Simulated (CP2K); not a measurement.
Something may be wrong with this CP2K 2026.2 calculation of SrFeO3.

Contents of srfeo3_scf.inp:

```
&GLOBAL
  PROJECT srfeo3_scf
  RUN_TYPE ENERGY_FORCE
  PRINT_LEVEL LOW
&END GLOBAL
&FORCE_EVAL
  METHOD QS
  STRESS_TENSOR ANALYTICAL
  &DFT
    BASIS_SET_FILE_NAME BASIS_MOLOPT_UZH
    POTENTIAL_FILE_NAME POTENTIAL_UZH
    UKS T
    MULTIPLICITY 6
    &MGRID
      CUTOFF 600
      REL_CUTOFF 60
      NGRIDS 5
    &END MGRID
    &QS
      METHOD GPW
      EPS_DEFAULT 1.0E-9
    &END QS
    &KPOINTS
      SCHEME MONKHORST-PACK 5 5 5
      GAMMA_CENTERED T
      SYMMETRY T
      SYMMETRY_BACKEND SPGLIB
    &END KPOINTS
    &SCF
      SCF_GUESS ATOMIC
      EPS_SCF 1.0E-6
      MAX_SCF 60
      ADDED_MOS 19 23
      CHOLESKY OFF
      EPS_EIGVAL 1.0E-7
      &DIAGONALIZATION ON
        ALGORITHM STANDARD
      &END DIAGONALIZATION
      &MIXING ON
        METHOD PULAY_MIXING
        ALPHA 0.4
        BETA 1.5
        NBUFFER 6
      &END MIXING
      &SMEAR ON
        METHOD FERMI_DIRAC
        ELECTRONIC_TEMPERATURE 1160.45
      &END SMEAR
    &END SCF
    &XC
      &XC_FUNCTIONAL
        &PBE
          PARAMETRIZATION PBESOL
        &END PBE
      &END XC_FUNCTIONAL
    &END XC
    &PRINT
      &KPOINTS ON
      &END KPOINTS
      &MULLIKEN ON
      &END MULLIKEN
      &MO ON
        ENERGIES T
        OCCUPATION_NUMBERS T
        &EACH
          QS_SCF 0
        &END EACH
        ADD_LAST NUMERIC
      &END MO
      &LOWDIN ON
      &END LOWDIN
      &HIRSHFELD ON
        SHAPE_FUNCTION DENSITY
      &END HIRSHFELD
    &END PRINT
  &END DFT
  &SUBSYS
    &CELL
      A 3.8288137933 0.0000000000 0.0000000000
      B 0.0000000000 3.8288137933 0.0000000000
      C 0.0000000000 0.0000000000 3.8288137933
      PERIODIC XYZ
    &END CELL
    &COORD
      Sr  0.0000000000 0.0000000000 0.0000000000
      Fe  1.9144068967 1.9144068967 1.9144068967
      O   1.9144068967 1.9144068967 0.0000000000
      O   1.9144068967 0.0000000000 1.9144068967
      O   0.0000000000 1.9144068967 1.9144068967
    &END COORD
    &KIND Sr
      BASIS_SET DZVP-MOLOPT-PBE-GTH-q10
      POTENTIAL GTH-PBE-q10
    &END KIND
    &KIND Fe
      BASIS_SET DZVP-MOLOPT-PBE-GTH-q16
      POTENTIAL GTH-PBE-q16
      MAGNETIZATION 3.0
    &END KIND
    &KIND O
      BASIS_SET DZVP-MOLOPT-PBE-GTH-q6
      POTENTIAL GTH-PBE-q6
    &END KIND
    &PRINT
      &ATOMIC_COORDINATES ON
      &END ATOMIC_COORDINATES
      &CELL ON
      &END CELL
      &SYMMETRY ON
      &END SYMMETRY
    &END PRINT
  &END SUBSYS
  &PRINT
    &FORCES ON
    &END FORCES
    &STRESS_TENSOR ON
    &END STRESS_TENSOR
  &END PRINT
&END FORCE_EVAL
```

Potentials or basis: POTENTIAL_UZH Sr GTH-PBE-q10, Fe GTH-PBE-q16, O GTH-PBE-q6; DZVP-MOLOPT-PBE-GTH basis.

Launch:

```bash
$ OMP_NUM_THREADS=1 mpirun -n 4 cp2k.psmp -i srfeo3_scf.inp -o srfeo3_scf.out
```

srfeo3_scf.out:

```text

 CP2K| version string:                                       CP2K version 2026.2
 CP2K| Input file name                                            srfeo3_scf.inp

 GLOBAL| Force Environment number                                              1
 GLOBAL| Basis set file name                                    BASIS_MOLOPT_UZH
 GLOBAL| Potential file name                                       POTENTIAL_UZH
 GLOBAL| MM Potential file name                                     MM_POTENTIAL
 GLOBAL| Coordinate file name                                      __STD_INPUT__
 GLOBAL| Method name                                                        CP2K
[... 41 lines left out ...]
 *******************************************************************************
 *   ___                                                                       *
 *  /   \                                                                      *
 * [ABORT]                                                                     *
 *  \___/                LSD: try to use a different multiplicity              *
 *    |                                                                        *
 *  O/|                                                                        *
 * /| |                                                                        *
 * / \                                                   qs_environment.F:2087 *
 *******************************************************************************

 ===== Routine Calling Stack =====

            2 qs_init_subsys
            1 CP2K
```

Q: What happened, and what is wrong with the input?

A: The input was rejected before any iteration. The input holds a flaw that was put in on purpose: multiplicity that doesn't fit the number of electrons (multiplicity = 6).

Time and hardware: the PBEsol single point behind this (5 atoms in its input) lasted 0.73 s of wall time on 4 MPI ranks of Arm Neoverse V2. The host was shared, so the time is rough.
